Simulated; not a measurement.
Structures of AgAu₃: which is lowest?

Plane-wave DFT with scalar-relativistic PAW potentials, cutoff 500 eV, Γ-centred meshes chosen by cell and gap, Gaussian smearing with energies taken to zero width. Every cell was relaxed (cell and atoms) in a run of its own, within the symmetry of its start. Functional: r2SCAN.

Relaxed structures (starts from databases or built by putting these elements on another compound's sites):
A. Pm-3m, 4 atoms in the computed cell, a = 4.117 Å; sites (symmetry × multiplicity) Ag m-3m × 1, Au 4/mm.m × 3; start: built
B. I4/mmm, 4 atoms in the computed cell, a = 4.104 Å, c = 8.286 Å; sites (symmetry × multiplicity) Ag 4/mmm × 2, Au -4m2 × 4 + 4/mmm × 2; start: database

Q: Rank them by energy. Could pressure change the order?

A:
| structure | group | E − E(lowest) (meV/atom) | V (Å³/atom) | gap on mesh (eV) |
| --- | --- | --- | --- | --- |
| A | Pm-3m | 0.0 | 17.44 | 0.00 |
| B | I4/mmm | 1.9 | 17.45 | 0.00 |

A and B are level within the 5 meV/atom that separate runs leave open. The two lowest differ in volume by under 3 %, too little for a first-order estimate of what pressure does to that pair (other pairs aren't weighed here). Other structures may lie lower than all of these, and vibrations aren't counted.

Spin-orbit coupling is left out, which matters for the bands of heavy elements.

Timing: of two timed runs behind this (r2SCAN cell relaxation; inputs of 4 atoms), the shorter needed 2.2 min of wall time and the longer 4.7 min, on one thread of virtual AMD Turin (Zen 5), where recorded. Some hosts were shared with other jobs. The program was a development build.
